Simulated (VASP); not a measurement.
# FeNi (Tetrataenite) (P4/mmm) in VASP: notebook

The runs below take FeNi (Tetrataenite) through single point, with PBE.

All numbers are computed with VASP 6.6.1; they aren't measurements. Logs are shortened: lines on timing, memory, paths and dates and some standing lists are left out, and cuts for length are marked.

## Step 1: The crystal as given

It takes space group P4/mmm (No. 123, tetragonal). The conventional cell has a = 2.533 Å, b = 2.533 Å, c = 3.582 Å, α = 90.00°, β = 90.00°, γ = 90.00°. Ni (site symmetry 4/mmm) has 8 Fe at 2.53 Å and 4 Ni at 2.53 Å as nearest neighbours. Around Fe (site symmetry 4/mmm) lie 8 Ni at 2.53 Å and 4 Fe at 2.53 Å.

## Step 2: Single point, PBE, collinear spin, ferromagnetic start

INCAR reads:

```
SYSTEM = FeNi
PREC = Accurate
ENCUT = 460
EDIFF = 1E-6
ISMEAR = 0
SIGMA = 0.15
LREAL = .False.
LASPH = .True.
NELM = 100
ALGO = Normal
ISIF = 2
LWAVE = .False.
LCHARG = .False.
ISPIN = 2
MAGMOM = 1 3
LORBIT = 11
LMAXMIX = 4
GGA = PE
NBANDS = 20
ADDGRID = .False.
```

KPOINTS reads:

```
Automatic mesh
0
Gamma
  6 6 4
  0 0 0
```

POSCAR reads:

```
FeNi
1.0
    2.5330000000      0.0000000000      0.0000000000
    0.0000000000      2.5330000000      0.0000000000
    0.0000000000      0.0000000000      3.5820000000
Ni Fe
1 1
Direct
    0.5000000000      0.5000000000      0.5000000000
    0.0000000000      0.0000000000      0.0000000000
```

Potentials or basis: VASP PAW PBE potentials, release 64 (Ni, Fe).

On the command line:

```console
$ cat potpaw_PBE.64/Ni/POTCAR potpaw_PBE.64/Fe/POTCAR > POTCAR
$ mpirun -np 1 vasp_std > vasp.out
```

OUTCAR:

```text
SYSTEM = FeNi
   PREC = Accurate
   ENCUT = 460
   EDIFF = 1E-6
   ISMEAR = 0
   LREAL = .False.
   LASPH = .True.
   NELM = 100
   ISIF = 2
   ISPIN = 2
   LORBIT = 11
   GGA = PE

 Found     30 irreducible k-points:

 Following reciprocal coordinates:
            Coordinates               Weight
  0.000000  0.000000  0.000000      1.000000
  0.166667  0.000000  0.000000      4.000000
  0.333333  0.000000  0.000000      4.000000
  0.500000  0.000000  0.000000      2.000000
  0.166667  0.166667  0.000000      4.000000
  0.333333  0.166667  0.000000      8.000000
   k-points           NKPTS =     30   k-points in BZ     NKDIM =     30   number of bands    NBANDS=     20
   number of dos      NEDOS =    301   number of ions     NIONS =      2
   total plane-waves  NPLWV =   9072
   dimension x,y,z NGX =    18 NGY =   18 NGZ =   28
   dimension x,y,z NGXF=    36 NGYF=   36 NGZF=   56
   ions per type =               1   1
   NGX,Y,Z   is equivalent  to a cutoff of  11.81, 11.81, 13.00 a.u.
   NGXF,Y,Z  is equivalent  to a cutoff of  23.63, 23.63, 25.99 a.u.
 SYSTEM =  FeNi
   PREC   = accura    normal or accurate (medium, high low for compatibility)
   ISTART =      0    job   : 0-new  1-cont  2-samecut
   ICHARG =      2    charge: 1-file 2-atom 10-const
   ISPIN  =      2    spin polarized calculation?
   LNONCOLLINEAR =      F non collinear calculations
   LSORBIT =      F    spin-orbit coupling
   LASPH  =      T    aspherical Exc in radial PAW
   ENCUT  =  460.0 eV  33.81 Ry    5.81 a.u.   4.43  4.43  6.26*2*pi/ulx,y,z
   NELM   =    100;   NELMIN=  2; NELMDL= -5     # of ELM steps
   EDIFF  = 0.1E-05   stopping-criterion for ELM
[... 12 lines left out ...]
   EMIN   =  10.00;   EMAX   =-10.00  energy-range for DOS
   EFERMI =   0.00;   METHOD = LEGACY
   ISMEAR =     0;   SIGMA  =   0.15  broadening in eV -4-tet -1-fermi 0-gaus
   EFERMI_NEDOS =   21; number of points for ismear=-14 and -15
   IALGO  =     38    algorithm
[... 12 lines left out ...]
   LRPA    =     F    only Hartree local field effects (RPA)
 spin polarized calculation
 Gauss-broadening in eV      SIGMA  =   0.15
  energy-cutoff  :      460.00
  volume of cell :       22.98
 maximum number of plane-waves:       532
 NGX is ok and might be reduce to    18
   NGX =  9   NGY =  9   NGZ = 13

 number of electron      17.9999995 magnetization       3.3616801

 Free energy of the ion-electron system (eV)
  ---------------------------------------------------
  ext. energy  EPLUGINS =         0.00000000
  ---------------------------------------------------
  free energy    TOTEN  =       -13.85389247 eV

  energy without entropy =      -13.83128446  energy(sigma->0) =      -13.84258847

 E-fermi :   7.3359     XC(G=0): -12.9887

 val. band max:        7.3062968632   @ k =   0.5000   0.1667   0.5000
 cond. band min:       7.3443028381   @ k =   0.3333   0.1667   0.0000
 fundamental gap:      0.0380059750
 Fermi energy:         7.3358659000

 spin component 1

 k-point     1 :       0.0000    0.0000    0.0000
  band No.  band energies     occupation
      1      -1.3647      1.00000
      2       2.3536      1.00000
      3       2.9989      1.00000
      4       4.7890      1.00000
      5       4.7890      1.00000
      6       4.8204      1.00000
[... 12 lines left out ...]
     19      33.8537      0.00000
     20      33.9157      0.00000

 k-point     2 :       0.1667    0.0000    0.0000
  band No.  band energies     occupation
      1      -0.6709      1.00000
      2       2.6995      1.00000
      3       3.2470      1.00000
      4       4.5831      1.00000
      5       4.9395      1.00000
      6       4.9757      1.00000
[... 12 lines left out ...]
     19      32.6948      0.00000
     20      34.1588      0.00000

 k-point     3 :       0.3333    0.0000    0.0000
  band No.  band energies     occupation
      1       1.1770      1.00000
      2       3.4382      1.00000
      3       3.7033      1.00000
      4       4.1545      1.00000
      5       4.7340      1.00000
      6       4.9041      1.00000
[... 12 lines left out ...]
     19      33.0076      0.00000
     20      34.2632      0.00000

 k-point     4 :       0.5000    0.0000    0.0000
  band No.  band energies     occupation
      1       3.0984      1.00000
      2       3.2054      1.00000
      3       3.9176      1.00000
      4       4.1040      1.00000
      5       4.3839      1.00000
      6       4.5037      1.00000
[... 12 lines left out ...]
     19      29.9227      0.00000
     20      30.3781      0.00000

 k-point     5 :       0.1667    0.1667    0.0000
  band No.  band energies     occupation
      1      -0.0131      1.00000
      2       2.9686      1.00000
      3       3.5293      1.00000
      4       4.3036      1.00000
      5       4.9900      1.00000
      6       5.2248      1.00000
[... 12 lines left out ...]
     19      29.9145      0.00000
     20      32.2006      0.00000

 k-point     6 :       0.3333    0.1667    0.0000
  band No.  band energies     occupation
      1       1.6458      1.00000
      2       3.4127      1.00000
      3       3.8588      1.00000
      4       4.0564      1.00000
      5       4.1965      1.00000
      6       4.9091      1.00000
[... 12 lines left out ...]
     19      30.3232      0.00000
     20      33.9147      0.00000

 [... further k-points ...]

 spin component 2

 k-point     1 :       0.0000    0.0000    0.0000
  band No.  band energies     occupation
      1      -1.2573      1.00000
      2       3.5355      1.00000
      3       4.2035      1.00000
      4       6.0655      1.00000
      5       6.0655      1.00000
      6       6.4963      1.00000
[... 12 lines left out ...]
     19      34.1524      0.00000
     20      34.1667      0.00000

 k-point     2 :       0.1667    0.0000    0.0000
  band No.  band energies     occupation
      1      -0.5596      1.00000
      2       3.9109      1.00000
      3       4.4187      1.00000
      4       5.7772      1.00000
      5       6.1901      1.00000
      6       6.6780      1.00000
[... 12 lines left out ...]
     19      32.8577      0.00000
     20      34.5903      0.00000

 k-point     3 :       0.3333    0.0000    0.0000
  band No.  band energies     occupation
      1       1.3441      1.00000
      2       4.6620      1.00000
      3       4.7578      1.00000
      4       5.2259      1.00000
      5       6.3572      1.00000
      6       6.3627      1.00000
[... 12 lines left out ...]
     19      33.0753      0.00000
     20      34.6074      0.00000

 k-point     4 :       0.5000    0.0000    0.0000
  band No.  band energies     occupation
      1       3.4772      1.00000
      2       3.8726      1.00000
      3       4.9681      1.00000
      4       5.2628      1.00000
      5       5.9871      1.00000
      6       6.1880      1.00000
[... 12 lines left out ...]
     19      30.2978      0.00000
     20      30.5597      0.00000

 k-point     5 :       0.1667    0.1667    0.0000
  band No.  band energies     occupation
      1       0.1090      1.00000
      2       4.1870      1.00000
      3       4.6871      1.00000
      4       5.5806      1.00000
      5       5.8841      1.00000
      6       6.4787      1.00000
[... 12 lines left out ...]
     19      29.9499      0.00000
     20      32.4407      0.00000

 k-point     6 :       0.3333    0.1667    0.0000
  band No.  band energies     occupation
      1       1.8805      1.00000
      2       4.5991      1.00000
      3       5.0305      1.00000
      4       5.1302      1.00000
      5       5.4136      1.00000
      6       6.1835      1.00000
[... 12 lines left out ...]
     19      30.5901      0.00000
     20      34.2203      0.00000

 [... further k-points ...]
[... 5 lines left out ...]
  --------------------------------------------------------------------------------------
  -------------------------------------------------------------------------------------
  Total       -0.4726729     -0.4726729     -0.1262875      0.0000000      0.0000000     -0.0000000
  in kB      -32.9515078    -32.9515078     -8.8038997      0.0000000      0.0000000     -0.0000000
  external PRESSURE =     -24.9023051 kB  Pullay stress =       0.0000000 kB

 VOLUME and BASIS-vectors are now :
 -----------------------------------------------------------------------------
  energy-cutoff  :      460.00
  volume of cell :       22.98
      direct lattice vectors                 reciprocal lattice vectors
     2.533000000  0.000000000  0.000000000     0.394788788  0.000000000  0.000000000
     0.000000000  2.533000000  0.000000000     0.000000000  0.394788788  0.000000000
     0.000000000  0.000000000  3.582000000     0.000000000  0.000000000  0.279173646

 POSITION                                       TOTAL-FORCE (eV/Angst)
 -----------------------------------------------------------------------------------
      1.26650      1.26650      1.79100         0.000000      0.000000      0.000000
      0.00000      0.00000      0.00000         0.000000      0.000000      0.000000
 -----------------------------------------------------------------------------------
    total drift:                                0.000000     -0.000000     -0.000000

  FREE ENERGIE OF THE ION-ELECTRON SYSTEM (eV)
  ---------------------------------------------------
  free  energy   TOTEN  =       -13.8538924659 eV

  energy  without entropy=      -13.8312844647  energy(sigma->0) =      -13.84258847

 total charge

# of ion       s       p       d       tot
------------------------------------------
    1        0.507   0.516   8.302   9.324
    2        0.466   0.491   6.166   7.124
--------------------------------------------------
tot          0.972   1.007  14.469  16.448

 magnetization (x)

# of ion       s       p       d       tot
------------------------------------------
    1       -0.029  -0.057   0.745   0.660
    2        0.002  -0.016   2.722   2.708
--------------------------------------------------
tot         -0.026  -0.073   3.468   3.369
```

Wall time 17 s (1 thread of Intel Xeon 6975P-C (Granite Rapids), shared host); peak memory 0.14 GiB.

These settings aren't checked as converged: the numbers below hold their error.

What came out:

* Free energy: -13.8539 eV
* Pressure: -2.5 GPa
* Band gap on the k mesh: none (metal or under the smearing width)
* Net moment: 3.36 μB per cell
* Site moments: Ni +0.66; Fe +2.71 μB
* Valence electrons inside the program's atomic spheres: Ni 9.32; Fe 7.12

Caveat: the k mesh is coarse (spacing up to 0.44 Å⁻¹), so the values aren't converged.

## Step 3: Single point, PBE, collinear spin, ferromagnetic start

INCAR is that of step 2.

KPOINTS is that of step 2.

POSCAR reads:

```
FeNi
1.0
    2.5330000000      0.0000000000      0.0000000000
    0.0000000000      2.5330000000      0.0000000000
    0.0000000000      0.0000000000      3.5820000000
Ni Fe
1 1
Direct
    0.5339710000      0.5117440000      0.5320560000
   -0.0338950000     -0.0032900000      0.0206200000
```

Potentials or basis: VASP PAW PBE potentials, release 64 (Ni, Fe).

On the command line:

```console
$ cat potpaw_PBE.64/Ni/POTCAR potpaw_PBE.64/Fe/POTCAR > POTCAR
$ mpirun -np 1 vasp_std > vasp.out
```

Run time: 33 s. Hardware: 1 thread of Intel Xeon 6975P-C (Granite Rapids), shared host; peak memory 0.17 GiB.

The run converged, but some of its settings lie outside the range that counts as converged, so its numbers aren't taken as properties of the crystal.

Results:

| Item | Value |
| --- | --- |
| Free energy | -13.7855 eV |
| Pressure | -1.0 GPa |
| Largest force | 0.785 eV/Å |
| Band gap on the k mesh | none (metal or under the smearing width) |
| Net moment | 3.35 μB per cell |
| Site moments | Ni +0.66; Fe +2.69 μB |
| Valence electrons inside the program's atomic spheres | Ni 9.34; Fe 7.14 |

Caveat: the k mesh is coarse (spacing up to 0.44 Å⁻¹), so the values aren't converged.

## Step 4: Single point, PBE, collinear spin, ferromagnetic start

Edit INCAR of step 3 so:

```diff
@@ -2,3 +2,3 @@
 PREC = Accurate
-ENCUT = 460
+ENCUT = 520
 EDIFF = 1E-6
```

KPOINTS is that of step 3.

POSCAR reads:

```
FeNi
1.0
    2.5330000000      0.0000000000      0.0000000000
    0.0000000000      2.5330000000      0.0000000000
    0.0000000000      0.0000000000      3.5820000000
Ni Fe
1 1
Direct
    0.5000000000      0.5000000000      0.5000000000
    0.0000000000      0.0000000000      0.0000000000
```

On the command line:

```console
$ cat potpaw_PBE.64/Ni/POTCAR potpaw_PBE.64/Fe/POTCAR > POTCAR
$ mpirun -np 1 vasp_std > vasp.out
```

It took 16 s on 1 thread of Intel Xeon 6975P-C (Granite Rapids), shared host; peak memory 0.15 GiB.

These settings aren't checked as converged: the numbers below hold their error.

Results:

| Property | Result |
| --- | --- |
| Free energy | -13.8541 eV |
| Pressure | -2.4 GPa |
| Band gap on the k mesh | none (metal or under the smearing width) |
| Net moment | 3.36 μB per cell |
| Site moments | Ni +0.66; Fe +2.71 μB |
| Valence electrons inside the program's atomic spheres | Ni 9.32; Fe 7.12 |

Caveat: the k mesh is coarse (spacing up to 0.44 Å⁻¹), so the values aren't converged.

## Step 5: Single point, PBE, collinear spin, ferromagnetic start

INCAR is that of step 4.

KPOINTS is that of step 4.

POSCAR reads:

```
FeNi
1.0
    2.5330000000      0.0000000000      0.0000000000
    0.0000000000      2.5330000000      0.0000000000
    0.0000000000      0.0000000000      3.5820000000
Ni Fe
1 1
Direct
    0.5339710000      0.5117440000      0.5320560000
   -0.0338950000     -0.0032900000      0.0206200000
```

Potentials or basis: VASP PAW PBE potentials, release 64 (Ni, Fe).

On the command line:

```console
$ cat potpaw_PBE.64/Ni/POTCAR potpaw_PBE.64/Fe/POTCAR > POTCAR
$ mpirun -np 1 vasp_std > vasp.out
```

OUTCAR:

```text
SYSTEM = FeNi
   PREC = Accurate
   ENCUT = 520
   EDIFF = 1E-6
   ISMEAR = 0
   LREAL = .False.
   LASPH = .True.
   NELM = 100
   ISIF = 2
   ISPIN = 2
   LORBIT = 11
   GGA = PE

 Found     76 irreducible k-points:

 Following reciprocal coordinates:
            Coordinates               Weight
  0.000000  0.000000  0.000000      1.000000
  0.166667  0.000000  0.000000      2.000000
  0.000000  0.166667  0.000000      2.000000
  0.333333  0.000000  0.000000      2.000000
  0.000000  0.333333  0.000000      2.000000
  0.500000  0.000000  0.000000      1.000000
   k-points           NKPTS =     76   k-points in BZ     NKDIM =     76   number of bands    NBANDS=     20
[... 368 lines left out ...]
 -----------------------------------------------------------------------------
  energy-cutoff  :      520.00
  volume of cell :       22.98
      direct lattice vectors                 reciprocal lattice vectors
     2.533000000  0.000000000  0.000000000     0.394788788  0.000000000  0.000000000
     0.000000000  2.533000000  0.000000000     0.000000000  0.394788788  0.000000000
     0.000000000  0.000000000  3.582000000     0.000000000  0.000000000  0.279173646

 POSITION                                       TOTAL-FORCE (eV/Angst)
 -----------------------------------------------------------------------------------
      1.35255      1.29625      1.90582        -0.680061     -0.161785     -0.357053
      2.44714      2.52467      0.07386         0.680061      0.161785      0.357053
 -----------------------------------------------------------------------------------
    total drift:                               -0.000534     -0.000161      0.000661

  FREE ENERGIE OF THE ION-ELECTRON SYSTEM (eV)
  ---------------------------------------------------
  free  energy   TOTEN  =       -13.7857173442 eV

  energy  without entropy=      -13.7631171929  energy(sigma->0) =      -13.77441727

 total charge

# of ion       s       p       d       tot
------------------------------------------
    1        0.511   0.516   8.309   9.336
    2        0.470   0.492   6.178   7.139
--------------------------------------------------
tot          0.980   1.008  14.487  16.475

 magnetization (x)

# of ion       s       p       d       tot
------------------------------------------
    1       -0.029  -0.055   0.746   0.663
    2        0.002  -0.016   2.708   2.694
--------------------------------------------------
tot         -0.026  -0.072   3.454   3.356
```

OSZICAR:

```text
N       E                     dE             d eps       ncg     rms          rms(c)
DAV:   1     0.900923134006E+02    0.90092E+02   -0.80173E+03  6368   0.121E+03
DAV:   2    -0.109951902936E+02   -0.10109E+03   -0.91135E+02  6160   0.222E+02
DAV:   3    -0.157155084281E+02   -0.47203E+01   -0.44907E+01  6788   0.581E+01
DAV:   4    -0.157656252454E+02   -0.50117E-01   -0.50079E-01  6872   0.558E+00
DAV:   5    -0.157667892393E+02   -0.11640E-02   -0.11639E-02  6744   0.845E-01    0.147E+01
DAV:   6    -0.142554268010E+02    0.15114E+01   -0.79017E+00  6768   0.576E+01    0.998E+00
DAV:   7    -0.144243993773E+02   -0.16897E+00   -0.34305E+00  7588   0.444E+01    0.125E+01
DAV:   8    -0.138200900908E+02    0.60431E+00   -0.17828E+00  7832   0.323E+01    0.429E+00
DAV:   9    -0.137972023647E+02    0.22888E-01   -0.73815E-02  9172   0.530E+00    0.186E+00
DAV:  10    -0.137854248217E+02    0.11778E-01   -0.94954E-03  9940   0.212E+00    0.608E-01
DAV:  11    -0.137857430645E+02   -0.31824E-03   -0.14934E-03  8672   0.487E-01    0.200E-01
DAV:  12    -0.137857338157E+02    0.92488E-05   -0.21454E-04  8560   0.260E-01    0.990E-02
DAV:  13    -0.137857156103E+02    0.18205E-04   -0.47072E-05  9476   0.163E-01    0.351E-02
DAV:  14    -0.137857167269E+02   -0.11166E-05   -0.65004E-06  8296   0.428E-02    0.127E-02
DAV:  15    -0.137857173442E+02   -0.61733E-06   -0.12534E-06  4196   0.258E-02
   1 F= -.13785717E+02 E0= -.13774417E+02  d E =-.226002E-01  mag=     3.3533
```

It took 32 s on 1 thread of Intel Xeon 6975P-C (Granite Rapids), shared host; peak memory 0.18 GiB.

The run converged, but some of its settings lie outside the range that counts as converged, so its numbers aren't taken as properties of the crystal.

What came out:

| Quantity | Value |
| --- | --- |
| Free energy | -13.7857 eV |
| Pressure | -0.8 GPa |
| Largest force | 0.785 eV/Å |
| Band gap on the k mesh | none (metal or under the smearing width) |
| Net moment | 3.35 μB per cell |
| Site moments | Ni +0.66; Fe +2.69 μB |
| Valence electrons inside the program's atomic spheres | Ni 9.34; Fe 7.14 |

Caveat: the k mesh is coarse (spacing up to 0.44 Å⁻¹), so the values aren't converged.

## Step 6: Single point, PBE, collinear spin, ferromagnetic start

Edit INCAR of step 5 so:

```diff
@@ -2,3 +2,3 @@
 PREC = Accurate
-ENCUT = 520
+ENCUT = 280
 EDIFF = 1E-6
```

KPOINTS reads:

```
Automatic mesh
0
Gamma
  8 8 6
  0 0 0
```

POSCAR reads:

```
FeNi
1.0
    2.5330000000      0.0000000000      0.0000000000
    0.0000000000      2.5330000000      0.0000000000
    0.0000000000      0.0000000000      3.5820000000
Ni Fe
1 1
Direct
    0.5000000000      0.5000000000      0.5000000000
    0.0000000000      0.0000000000      0.0000000000
```

Potentials or basis: VASP PAW PBE potentials, release 64 (Ni, Fe).

On the command line:

```console
$ cat potpaw_PBE.64/Ni/POTCAR potpaw_PBE.64/Fe/POTCAR > POTCAR
$ mpirun -np 1 vasp_std > vasp.out
```

Wall time 12 s (1 thread of Intel Xeon 6975P-C (Granite Rapids), shared host); peak memory 0.13 GiB.

These settings aren't checked as converged: the numbers below hold their error.

Results:

```yaml
Free_energy: -13.8606 eV
Band_gap_on_the_k_mesh: none (metal or under the smearing width)
Net_moment: 3.35 μB per cell
Site_moments: Ni +0.66; Fe +2.71 μB
Valence_electrons_inside_the_program's_atomic_spheres: Ni 9.32; Fe 7.12
```

Caveat: the cutoff is under 1.25 times the usual one of these potentials, so pressure, stress and relaxed cells hold a basis-set (Pulay) error.

## Step 7: For comparison

An earlier run on the cell as given: functional PBE; potentials or basis VASP PAW PBE potentials, release 64 (Ni, Fe); cutoff 520 eV; k mesh 10 × 10 × 8; occupations fermi-dirac, width 0.05 eV; collinear spin, ferromagnetic start; starting moments [1.0, 3.0] μB.

- Pressure: -2.6 GPa
- Band gap on the k mesh: none (metal or under the smearing width)
- Net moment: 3.31 μB per cell
- Site moments: Ni +0.64; Fe +2.69 μB
- Valence electrons inside the program's atomic spheres: Ni 9.32; Fe 7.12
